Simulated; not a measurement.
# TaSe2: single point with PBE

The system is TaSe2.

```
CELL_PARAMETERS angstrom
3.50985 0.00000 0.00000
-1.75492 3.03962 0.00000
0.00000 0.00000 6.59960
ATOMIC_POSITIONS crystal
Ta 0.00000 0.00000 0.00000
Se 0.33333 0.66667 0.24661
Se 0.66667 0.33333 0.75339
```

The cell is a database's computed one.

```
Program             : unnamed code
Task                : single point
Functional          : PBE
Potentials or basis : built-in PAW
Cutoff              : 420 eV (not typed: the program's choice for these potentials)
k mesh              : 9 × 9 × 4
Occupations         : gaussian, width 0.02 eV
Spin                : no spin polarisation
```

```yaml
Pressure: 1.2 GPa
Largest_force: 0.311 eV/Å
Band_gap_on_the_k_mesh: none (metal or under the smearing width)
```

Forces in eV/Å, atoms in the order of the input:
```
Ta   0.000  0.000  0.000
Se   0.000  0.000  0.311
Se   0.000  0.000 -0.311
```

Stress tensor (GPa, compression positive):
```
0.52 0.00 0.00
0.00 0.52 0.00
0.00 0.00 2.68
```

Levels at points of the mesh, in eV from the Fermi level:
```tsv
k point	band 21	band 22	band 23	band 24	band 25	band 26
(0.00, 0.00, 0.00)	-0.13	-0.13	-0.03	0.16	0.16	3.89
(0.00, 0.00, -0.50)	-0.22	-0.22	0.15	0.15	0.71	4.11
```

Wall time 2.3 s on 2 threads of Intel(R) Xeon(R) Platinum 8175M CPU @ 2.50GHz (Skylake/Cascade Lake), on a shared host, peak memory 0.42 GiB.

Caveat: this functional lacks dispersion, which binds the layers, so the pressure and a relaxed spacing across them are unreliable. The run has no spin-orbit coupling, so splittings on Ta are missing.
